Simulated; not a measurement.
A plane-wave DFT run (scalar-relativistic PAW potentials unless the input names others): input and command.

```yaml
crystal:
  lattice:
    - [-3.2701425816, 0.0, -3.2701425816]
    - [0.0, -3.2701425816, -3.2701425816]
    - [-3.2701425816, -3.2701425816, 0.0]
  atoms:
    - { symbol: Zr, position: [0.1721542194, 0.2775125005, 0.3060882166] }
    - { symbol: Zr, position: [0.7666076824, 0.7403834613, 0.7538983379] }
    - { symbol: Ru, position: [0.0619019803, -0.0083093467, -0.0477456095] }
    - { symbol: Ru, position: [0.4993361179, 0.490413385, 0.487759055] }
basis:
  ecutwfc: 420
kpoints:
  mp_grid: { grid: [10, 10, 10] }
hamiltonian:
  xc: gga
scf:
  occupations: { method: gaussian, width: 0.15 }
  max_iter: 60
output:
  forces: true
  eigenvalues: true
  stress: true
```

```bash
dft run input.yaml --threads 1 --pin off --max-ram 2560MiB --backend cpu --events-out ev --progress --plain --runs-dir out
```

Task: What will the program do with this input?

Result: The program refuses it, because of an unknown functional (hamiltonian.xc: "pbe" → "gga"). With the sound run's settings it is accepted.

Abridged log:
```
Error: YAML parse error: error: line 16 column 7: hamiltonian.xc: unknown variant `gga`, expected one of `lda`, `lda-pw`, `pw92`, `pbe`, `pbesol`, `rpbe`, `revpbe`, `blyp`, `pbe0`, `revpbe0`, `b3lyp`, `b3lyp5`, `hse06`, `wpbeh`, `hiss`, `lc_wpbe`, `cam_b3lyp`, `hf`, `r2scan`, `r2scanh`, `r2scan0`, `r2scan50`
  --> <input>:16:7
   |
14 |   mp_grid: { grid: [10, 10, 10] }
15 | hamiltonian:
16 |   xc: gga
   |       ^ hamiltonian.xc: unknown variant `gga`, expected one of `lda`, `lda-pw`, `pw92`, `pbe`, `pbesol`, `rpbe`, `revpbe`, `blyp`, `pbe0`, `revpbe0`, `b3lyp`, `b3lyp5`, `hse06`, `wpbeh`, `hiss`, `lc_wpbe`, `cam_b3lyp`, `hf`, `r2scan`, `r2scanh`, `r2scan0`, `r2scan50`
17 | scf:
18 |   occupations: { method: gaussian, width: 0.15 }
   |
```